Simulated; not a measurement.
## TlAgI2, settings compared

Input:

```yaml
crystal:
  lattice:
    - [-4.163951, 4.163951, 3.824445]
    - [4.163951, -4.163951, 3.824445]
    - [4.163951, 4.163951, -3.824445]
  atoms:
    - { symbol: I, position: [0.682, 0.182, 0.864] }
    - { symbol: I, position: [0.182, 0.318, 0.5] }
    - { symbol: I, position: [0.318, 0.818, 0.136] }
    - { symbol: I, position: [0.818, 0.682, 0.5] }
    - { symbol: Tl, position: [0.25, 0.25, 0.0] }
    - { symbol: Tl, position: [0.75, 0.75, 0.0] }
    - { symbol: Ag, position: [0.25, 0.75, 0.5] }
    - { symbol: Ag, position: [0.75, 0.25, 0.5] }
  symmetry: { tolerance: 0.0003 }
kpoints:
  mp_grid: { grid: [3, 3, 3], shift: [0, 0, 0] }
magnetization:
  spin_polarized: false
scf:
  occupations: { method: fermi_dirac }
hamiltonian:
  pseudopotentials: { kind: paw }
  xc: r2scan
basis:
  ecutwfc: 500
output:
  forces: true
  stress: true
  eigenvalues: true
relax:
  max_steps: 40
  cell: {}
```

Run with:

```bash
dft run input.yaml --threads 1 --pin off --max-ram 2560MiB --backend cpu --events-out ev --progress --plain --runs-dir out
```

Origin of the cell: a database entry, scaled a little.

The smearing width isn't typed, so it takes its default of 0.1 eV.

Output of this run (shortened):

```
Pseudopotentials: kind: paw
Pseudopotential: I, paw, valence charge 17, recommended cutoff 500 eV (meta_gga), I.paw
Pseudopotential: Tl, paw, valence charge 13, recommended cutoff 500 eV (meta_gga), Tl.paw
Pseudopotential: Ag, paw, valence charge 19, recommended cutoff 500 eV (meta_gga), Ag.paw
Functional definition: r2SCAN
  exchange = r2scan_x(k0 = k0, k1 = k1, a1 = a1)
  correlation = r2scan_c
Crystal: 8 atoms, lattice volume = 265.240 Å³
Basis set: ecut = 500 eV, 6705 PW (Γ), exchange–correlation on 216×216×216 points (64 copies of the dense FFT grid, shifted against one another)
Bands: 80, of which v1, the nominal top of the filled ones, is band 66 counted from 1 (65 counted from 0)
Symmetry: 16 space group operations
[… 11 lines left out …]
Initial density: superposition of atomic densities (neutral atoms: chi_scale 0, normalization atom), corrected by the library's trained network
Functional: x = r2scan, c = r2scan; τ floored in thin density (d = 2e-4 eV/Å³)
SCF iter   1: F=—  HF=-68241.428558 eV  Δρ=6.19e-3  dr2=8.65e-2  dr2_τ=1.31e-2  defer=5
SCF iter   2: F=—  HF=-68241.417370 eV  Δρ=2.61e-3  dr2=1.17e-2  dr2_τ=2.10e-3  defer=7
SCF iter   3: F=—  HF=-68241.418180 eV  Δρ=9.22e-4  dr2=2.16e-3  dr2_τ=7.93e-5  defer=7
SCF iter   4: F=—  HF=-68241.418592 eV  Δρ=2.66e-4  dr2=1.82e-4  dr2_τ=1.98e-5  defer=7
SCF iter   5: F=—  HF=-68241.418670 eV  Δρ=6.67e-5  dr2=8.62e-6  dr2_τ=4.58e-7  defer=7
SCF iter   6: F=—  HF=-68241.418631 eV  Δρ=1.05e-5  dr2=3.56e-7  dr2_τ=1.26e-8  defer=7
SCF iter   7: F=-68241.418631 eV  HF=-68241.418631 eV  Δρ=2.81e-6  dr2=2.15e-8  dr2_τ=6.75e-10
relax step   1: F+E_penalty+E_count = -68241.418631 eV  Δ(F+E_penalty+E_count) = +0.000e0 eV  max|allowed force component| = 9.371e-3 eV/Å  Δτ_max = 0.0000 Å  P = +0.824 GPa  Ω = 265.240 Å³ […]
relax step   2: F+E_penalty+E_count = -68241.442163 eV  Δ(F+E_penalty+E_count) = -2.353e-2 eV  max|allowed force component| = 1.473e-2 eV/Å  Δτ_max = 0.0324 Å  P = +0.138 GPa  Ω = 273.760 Å³ […]
relax step   3: F+E_penalty+E_count = -68241.442542 eV  Δ(F+E_penalty+E_count) = -3.786e-4 eV  max|allowed force component| = 5.833e-3 eV/Å  Δτ_max = 0.0031 Å  P = -0.012 GPa  Ω = 275.010 Å³ […]
relax step   4: F+E_penalty+E_count = -68241.444375 eV  Δ(F+E_penalty+E_count) = -1.833e-3 eV  max|allowed force component| = 5.781e-3 eV/Å  Δτ_max = 0.0000 Å  P = -0.007 GPa  Ω = 275.010 Å³  stress off target by 7.65e-3 GPa […]
SCF 4 converged in 6 iterations: F = -68241.444375 eV  dr2 = 2.84e-11
basis re-selected at this cell: Δ(F+E_penalty+E_count) = -1.833e-3 eV, ΔP = +0.006 GPa vs the last step (what re-selecting the basis moved, of the pressure what is left beyond the Pulay corre […]
SCF converged after 6 iterations
Free energy (F): -68241.444375 eV
Harris-Foulkes:  -68241.444375 eV  (|F-HF|=4.37e-11)
Internal energy: -68241.444364 eV  (E = F + TS)
E sigma→0 (E₀):  -68241.444369 eV
Entropy (-TS):   -0.000011 eV (-0.001 meV/atom)
Fermi energy:    7.686264 eV
--- Per-component energies (eV) ---
  E_band       = -2393.845375
  E_kinetic    = 2474.798591
  E_local      = -16683.815741  (includes V_loc(G=0)·N_el)
  E_nonlocal   = 442.776082
  E_hartree    = 7898.391336
  E_xc         = -1275.082500
  E_vxc        = -1393.051623  (∫ρ·V_xc dr)
  E_paw        = -47584.423585  (= ΣΔE_a)
  E_vpaw       = -3125.597694  (= ΣTr[D̂ρ^β])
  E_aug_tail   = 0.000050  (compensation charges beyond the density's cutoff)
  E_vtau       = 94.262365  (kinetic-family band-sum trace: ∫τ·v_τ [+ j·A + Jᵃ·Aᵃ] dr)
  E_ewald      = -13515.441709
  E_core_change = 1.353112  (= ΣΔE_core)
  E_smearing   = -0.000011  (= −TS)
  Σ components = -68241.444375   (vs F -68241.444375, Δ=0.00e0)
--- Forces (eV/Å), atoms counted from 1 ---
  atom   1  I     -0.005781    -0.005781     0.000000
  atom   2  I      0.005781    -0.005781     0.000000
  atom   3  I      0.005781     0.005781    -0.000000
  atom   4  I     -0.005781     0.005781     0.000000
  atom   5  Tl     0.000000     0.000000     0.000000
  atom   6  Tl    -0.000000     0.000000     0.000000
  atom   7  Ag    -0.000000    -0.000000     0.000000
  atom   8  Ag    -0.000000     0.000000     0.000000
  max |Σ_I F_I| component: 5.20e-18 eV/Å
--- Stress (GPa, compression-positive) ---
       -0.007648       0.000000      -0.000000
        0.000000      -0.007648       0.000000
       -0.000000      -0.000000      -0.004795
  P = ⅓ Tr σ = -0.0067 GPa (-0.067 kbar)
--- Relaxed structure (3 steps of the walk, 3 accepted, 1 SCFs on fresh bases) ---
  F+E_penalty+E_count = -68241.444375 eV   max|allowed force component| = 5.781e-3 eV/Å   (the final SCF, on the basis selected at the relaxed cell)
  cell:  # Å, volume = 275.0102 Å³
    - [-4.206995, 4.206995, 3.884586]
    - [4.206995, -4.206995, 3.884586]
    - [4.206995, 4.206995, -3.884586]
  atoms:
    - { symbol: I, position: [0.679517, 0.179517, 0.859034] }
    - { symbol: I, position: [0.179517, 0.320483, 0.5] }
    - { symbol: I, position: [0.320483, 0.820483, 0.140966] }
    - { symbol: I, position: [0.820483, 0.679517, 0.5] }
    - { symbol: Tl, position: [0.250000, 0.250000, 0.0] }
    - { symbol: Tl, position: [0.750000, 0.750000, 0.0] }
    - { symbol: Ag, position: [0.25, 0.750000, 0.5] }
    - { symbol: Ag, position: [0.750000, 0.25, 0.5] }
```

The same input was run again with these changes:

1. `accuracy` default → low; `scf.mixing.algorithm` default → anderson; `scf.mixing.beta` default → 0.05; `scf.mixing.ndim` default → 8
2. `scf.mixing.algorithm` default → msr1; `scf.mixing.beta` default → 0.1; `scf.mixing.ndim` default → 8; `basis.xc_grid` default → 3
3. `hamiltonian.xc` r2scan → lda; `kpoints.mp_grid.shift` [0, 0, 0] → [0.5, 0.5, 0.5]; `scf.lower_state_search` default → light
4. `scf.max_iter` default → [1, 2]

```json
{"run": "base", "end": "converged", "SCF iterations": "25", "volume (Å³/atom)": "34.38", "max force component (eV/Å)": "0.006", "moment (μB)": "–", "ΔE(σ→0) (meV/atom)": "0"}
{"run": "1", "end": "converged", "SCF iterations": "51", "volume (Å³/atom)": "34.38", "max force component (eV/Å)": "0.006", "moment (μB)": "–", "ΔE(σ→0) (meV/atom)": "0.00"}
{"run": "2", "end": "converged", "SCF iterations": "36", "volume (Å³/atom)": "34.38", "max force component (eV/Å)": "0.006", "moment (μB)": "–", "ΔE(σ→0) (meV/atom)": "0.00"}
{"run": "3", "end": "converged", "SCF iterations": "30", "volume (Å³/atom)": "30.24", "max force component (eV/Å)": "0.001", "moment (μB)": "–", "ΔE(σ→0) (meV/atom)": "–"}
{"run": "4", "end": "input refused", "SCF iterations": "0", "volume (Å³/atom)": "–", "max force component (eV/Å)": "–", "moment (μB)": "–", "ΔE(σ→0) (meV/atom)": "–"}
```

Energies are compared only where functional, datasets, charge and starting cell are the same.

Caveats of the base run: no spin-orbit coupling, though heavy elements are present; the relaxation held the start's symmetry, so the end may be a saddle point.

Time of the base run: 81 s on 1 thread of Arm Neoverse V2 (shared host), peak memory 1.3 GiB, from the program's own first density.
